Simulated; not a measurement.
**What settings do to one calculation: C started on a N site next to a N vacancy in zincblende AlN, 31 atoms, charge +2**

unnamed code (PAW, plane waves), atoms fixed. The base input:

```yaml
crystal:
  lattice:
    - [8.755444, 0.000000, 0.000000]
    - [0.000000, 8.755444, 0.000000]
    - [0.000000, 0.000000, 4.377722]
  atoms:
    - { symbol: Al, position: [0.003364, 0.998234, 0.004200] }
    - { symbol: Al, position: [0.997240, 0.500973, 0.004844] }
    - { symbol: Al, position: [0.501653, 0.997582, 0.995694] }
    - { symbol: Al, position: [0.501810, 0.502176, 0.004012] }
    - { symbol: Al, position: [0.249436, 0.249709, 0.994365] }
    - { symbol: Al, position: [0.248958, 0.749246, 0.000876] }
    - { symbol: Al, position: [0.750536, 0.249770, 0.999299] }
    - { symbol: Al, position: [0.751162, 0.745724, 0.005343] }
    - { symbol: Al, position: [0.249924, 0.002453, 0.508428] }
    - { symbol: Al, position: [0.248766, 0.505424, 0.498198] }
    - { symbol: Al, position: [0.751593, 0.995143, 0.498880] }
    - { symbol: Al, position: [0.749312, 0.502746, 0.497411] }
    - { symbol: Al, position: [0.000055, 0.248515, 0.499852] }
    - { symbol: Al, position: [0.000976, 0.751518, 0.499615] }
    - { symbol: Al, position: [0.501110, 0.244396, 0.503804] }
    - { symbol: Al, position: [0.500295, 0.748911, 0.496066] }
    - { symbol: N, position: [0.118916, 0.122763, 0.246313] }
    - { symbol: N, position: [0.123462, 0.626482, 0.248181] }
    - { symbol: N, position: [0.624294, 0.122990, 0.243433] }
    - { symbol: N, position: [0.373777, 0.878433, 0.249915] }
    - { symbol: N, position: [0.871996, 0.375089, 0.250730] }
    - { symbol: N, position: [0.876109, 0.872046, 0.241904] }
    - { symbol: N, position: [0.378153, 0.120855, 0.743439] }
    - { symbol: N, position: [0.376545, 0.624995, 0.747390] }
    - { symbol: N, position: [0.876514, 0.124238, 0.749782] }
    - { symbol: N, position: [0.881338, 0.625875, 0.754796] }
    - { symbol: N, position: [0.121385, 0.373848, 0.748784] }
    - { symbol: N, position: [0.125958, 0.874144, 0.745716] }
    - { symbol: N, position: [0.624409, 0.373335, 0.749442] }
    - { symbol: N, position: [0.626186, 0.880112, 0.744300] }
    - { symbol: C, position: [0.626734, 0.625676, 0.245641] }
kpoints:
  mp_grid: { grid: [2, 2, 2], shift: [0.5, 0.5, 0.5] }
hamiltonian:
  xc: pbesol
total_charge: 2
scf:
  occupations: { method: fermi_dirac, width: 0.01 }
output:
  forces: true
  eigenvalues: true
  populations: true
  charged_corrections: { epsilon: 8.5 }
```

Command:

```sh
dft run in.yaml --threads 8 --pin off --max-ram 13300MiB --runs-dir r --events-out ev --progress --plain
```

It converged in 14 iterations and 4.2 s of wall time on 8 threads of a Platinum 8259CL processor, on a host shared with other runs; peak host memory 0.93 GiB; largest force component 2.05 eV/Å. The cutoff was the default, 420 eV. The base isn't a converged reference: it has few k points, and its atoms are unrelaxed. Each run below changes the keys shown and caps the iterations.

```
run                                                                 changed     ending  iterations  free energy less the base (meV per atom)  rms change of forces (eV/Å)  change of pressure (GPa)  wall time (s, shared host)
  1  dispersion rvv10, initial_magnetization 4, ecutwfc 240 eV, max_iter 90    refused           –                                         –                            –                         –                           –
  2                                             ecutwfc 480 eV, max_iter 14  converged          14                                      -2.3                        0.001                         –                     4.4 CPU
  3             accuracy low (cutoff and grids as in the base), max_iter 80  converged          14                                       0.0                        0.000                         –                     4.8 CPU
  4              xc r2scan, max_iter 80, k points a 3×3×3 mesh centred on Γ  converged          14                                other zero                        0.110                         –                      20 CPU
  5                  initial_magnetization 2, occupations cold, max_iter 90  converged          21                                      -3.9                        0.110                         –                      10 CPU
  6                                                     xc pbe, max_iter 80  converged          14                                other zero                        0.035                         –                     3.8 CPU
  7                   ecutrho_ratio 6, initial_magnetization 2, max_iter 80  converged          19                                      -3.9                        0.109                         –                      11 CPU
  8                                            ecutrho_ratio 2, max_iter 60  converged          14                                      -0.2                        0.002                         –                       4 CPU
  9                                            max_iter 100, total_charge 1  converged          11                                other zero                        0.270                         –                     3.1 CPU
 10                                              accuracy high, max_iter 90  converged          18                                       0.0                        0.000                         –                     4.3 CPU
```

«Other zero»: another functional, charge or dispersion term moves the zero of energy, so the difference says nothing of accuracy.

Problem. Which changes leave the result alone, and which of the same physical model moves the forces most?

Solution. The forces move by under 0.002 eV/Å in runs 2, 3, 8, 10. Run 5 (initial_magnetization 2, occupations cold, max_iter 90) moves them most among the runs with the same functional, charge and dispersion term, by 0.110 eV/Å.

Problem. Why did some runs give no result?

Solution. - run 1: inconsistent input (hamiltonian.dispersion, hamiltonian.xc): `dispersion: rvv10` has no transferable b for PBE exchange — Sabatini et al. (2013) fitted b=6.3 to rPW86, and the PBE refits of Peng & Perdew (2017) are task-dependent (b=6.6 S22 / b=10.0 layered). …

Hardware for the timed runs behind this: 8 threads of Intel Xeon Platinum 8259CL. The machines were shared, and the program was a development build.
